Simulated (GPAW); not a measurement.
Ni3Pt:

```xyz
4
Lattice="3.6246 0.0000 0.0000 0.0000 3.6246 0.0000 0.0000 0.0000 3.6246" Properties=species:S:1:pos:R:3 pbc="T T T"
Pt    0.0000    0.0000    0.0000
Ni    1.8123    1.8123    0.0000
Ni    0.0000    1.8123    1.8123
Ni    1.8123    0.0000    1.8123
```

The cell comes from a database or a generator and needn't be the stable form of this composition.

Base run:

* Program: GPAW 26.7.0
* Functional: PBEsol
* Potentials or basis: PAW data sets generated in the run's folder for this functional
* Cutoff: 600 eV
* Basis: pw
* k mesh: 6 × 6 × 6
* Occupations: fermi-dirac, width 0.05 eV
* Spin: collinear spin, ferromagnetic start
* Starting moments: [0.0, 1.0, 1.0, 1.0] μB
* Hubbard terms: Ni d U = 6 eV

Its results: pressure 10.9 GPa; net moment 2.98 μB per cell; site moments Pt -0.00; Ni +1.00 μB.

Q: After a change of settings the same cell gave: pressure -2.6 GPa; net moment 2.82 μB per cell; site moments Pt +0.38; Ni +0.86 μB. Which change was it?
A. hubbard terms from Ni d U = 6 eV to none
B. hubbard terms from Ni d U = 6 eV to Ni d U = 8 eV
C. hubbard terms from Ni d U = 6 eV to Ni d U = 1 eV

A: C.

Caveats: the stock nickel data set gives pressures a few GPa off other programs; the U is typed as a test and isn't derived for this compound.

Not every run made on this cell is shown here.

Wall-clock times with 4 atoms in the input: PBEsol band structure, 2.3 min; PBEsol+U band structure (6 runs), 2.4 to 3.3 min each. They ran on one thread of AMD EPYC 9R45 (Zen 5). Each time covers all that its run computed. The hosts were shared, so the times are rough.
